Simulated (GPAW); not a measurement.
Runs of GPAW 26.7.0 on HgS. It takes space group Fm-3m (No. 225, cubic). Conventional cell: a = 5.582 Å, b = 5.582 Å, c = 5.582 Å, α = 90.00°, β = 90.00°, γ = 90.00°. Around Hg (site symmetry m-3m) lie 6 S at 2.79 Å. S (site symmetry m-3m) has 6 Hg at 2.79 Å as nearest neighbours. Measurements of this composition are mostly on another form, of space group No. 152.

| task | level | potentials or basis | spin | cell | k mesh | optimizer | fmax | max steps | convergence | eigensolver | gap on the mesh (eV) | pressure (GPa) | relaxed volume (Å³/atom) |
| --- | --- | --- | --- | --- | --- | --- | --- | --- | --- | --- | --- | --- | --- |
| relaxation of cell and atoms | LDA | the program's PAW data sets (release 1.2.1) made for this functional, pw | off | relaxed | 8 × 8 × 8 | FIRE | 0.05 eV/Å | 40 | density=1e-05 forces=0.0001 | - | none | 0.3 | 19.72 |
| relaxation of cell and atoms | BLYP+D3(BJ) | PAW data sets generated in the run's folder for this functional, pw | off | relaxed | 8 × 8 × 8 | LBFGS | 0.02 eV/Å | 60 | density=1e-05 forces=0.0001 | davidson | none | 0.0 | 21.34 |
| band structure | PBEsol | PAW data sets generated in the run's folder for this functional, pw | off | as given | 8 × 8 × 8 | - | - | - | - | - | - | -4.5 | - |
| relaxation of cell and atoms | PBEsol+D3(BJ) | PAW data sets generated in the run's folder for this functional, pw | off | relaxed to -1 GPa | 8 × 8 × 8 | LBFGS | 0.05 eV/Å | 40 | density=1e-05 forces=0.0001 | - | none | -1.1 | - |
| band structure | r2SCAN | GPAW PAW data sets (gpaw-data 1.2.1), pw | SOC, no magnetisation | as given | 6 × 6 × 6 | - | - | - | - | - | - | (b) | - |
| band structure | BLYP | PAW data sets generated in the run's folder for this functional, pw | off | as given | 8 × 8 × 8 | - | - | - | - | davidson | - | (a) | - |
| band structure | LDA | the program's PAW data sets (release 1.2.1) made for this functional, pw | off | as given | 8 × 8 × 8 | - | - | - | - | - | - | -6.7 | - |
| relaxation of cell and atoms | PBEsol | PAW data sets generated in the run's folder for this functional, pw | off | relaxed to 1 GPa | 8 × 8 × 8 | FIRE | 0.05 eV/Å | 100 | density=1e-05 forces=0.0001 | - | none | 1.3 | - |

Alike in all rows: cutoff (eV) 600; smearing fermi-dirac 0.05 eV.

**Question.** Estimate the missing entries.

**Answer.** (a) 5.1; (b) -1.4.

Caveats: the real-space grid changes only in steps as the cell moves (some runs); spin-orbit coupling is left out, which moves the levels of the heavy elements (some runs); pairwise dispersion overbinds metals, which lowers pressure and volume (some runs); spin-orbit coupling was added after a scalar SCF, so levels and gaps hold it while energy, forces, pressure and moments don't (some runs); this program's spin-orbit splittings come out too wide for heavy elements (some runs); the PAW data sets were made with another functional, which shifts forces and pressure a little (some runs).

A k mesh can miss the band edges, and rows without SOC leave out spin-orbit coupling on Hg.

A gap of «none» marks a metal or a gap under the smearing width.

Runs at the PBE level aren't shown here.

Timing: 8 timed runs behind this (inputs of 2 atoms) needed 38 s to 4.3 min of wall time each (median 84 s), on one thread of Arm Neoverse N1 or Arm Neoverse V2. Among them: BLYP+D3(BJ) cell relaxation, 38 s; PBEsol+D3(BJ) cell relaxation, 56 s; BLYP band structure, 78 s; PBEsol band structure, 89 s; LDA cell relaxation, 4 min; PBEsol cell relaxation, 4.3 min. Each time covers all that its run computed. The hosts were shared with other jobs.
